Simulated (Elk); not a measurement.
Doping Na$_{2}$Te through the nuclear charge of Te

Fractional nuclear charges stand for the mean of neighbouring elements (the virtual-crystal approximation); no such atom exists.

The cell is held:

```
cell (Å)
  0.0000 3.6570 3.6570
  3.6570 0.0000 3.6570
  3.6570 3.6570 0.0000
atom  nuclear charge  fractional position
  1  11.00  0.2500 0.2500 0.2500
  2  11.00  0.7500 0.7500 0.7500
  3  52.00  0.0000 0.0000 0.0000
```

The cell is entry 1010877 of the Crystallography Open Database, unrelaxed; the entry departs somewhat from later or room-temperature determinations.

Computed with Elk 11.2.3 (with local patches); functional PBE, scalar-relativistic. Settings: a Γ-centred 8×8×8 k mesh, Fermi–Dirac smearing of 0.054 eV, R·Kmax = 7.5, lmax = 8, sphere radii Na 2.42, Te 2.86 bohr, no spin polarisation. Methods: all-electron APW+lo with Dirac cores.

Spin–orbit coupling is left out of the bands (the Dirac cores keep it), which matters for the heavy atoms. Elk's basis wasn't converged run by run; on seven test crystals its gaps without spin–orbit coupling lay within 0.04 eV of a second all-electron code.

Atom 3 changes charge, and the electrons follow. A fractional atom takes the basis of the next heavier element. The Na 1s level counts as depth below the Fermi level (valence top where gapped). N(EF) comes from the interpolated density of states, gaps from the mesh and a band path.

| charges | gap (eV) | N(EF), interpolated DOS (states/eV/atom) | sphere electrons − Z, atom 3 | interstitial electrons | Na 1s (eV) |
| --- | --- | --- | --- | --- | --- |
| 51.60 (Sb–Te) | 0.00 | 0.97 | -1.293 | 2.994 | 1028.03 |
| 51.80 (Sb–Te) | 0.00 | 0.78 | -1.263 | 2.975 | 1027.98 |
| 51.90 (Sb–Te) | 0.00 | 0.62 | -1.247 | 2.964 | 1027.98 |
| 52.00 (Te) | ? | 0 | -1.230 | 2.952 | 1027.92 |
| 52.49 (Te–I) | 0.00 | 0.46 | -1.258 | 2.980 | 1031.11 |
| host + 0.49 e on a uniform background | 0.00 | 0.49 | -1.180 | 3.334 | 1031.16 |

Question: What belongs in the row "52.00 (Te)", column "gap (eV)"?

Answer: 2.05.

Timing: 6 timed runs behind this (inputs of 3 atoms) took 27 to 30 s of wall time each (median 28 s), on one thread of Arm Neoverse V2. Launch command: `OMP_NUM_THREADS=1 elk`. The machines were shared with other jobs.
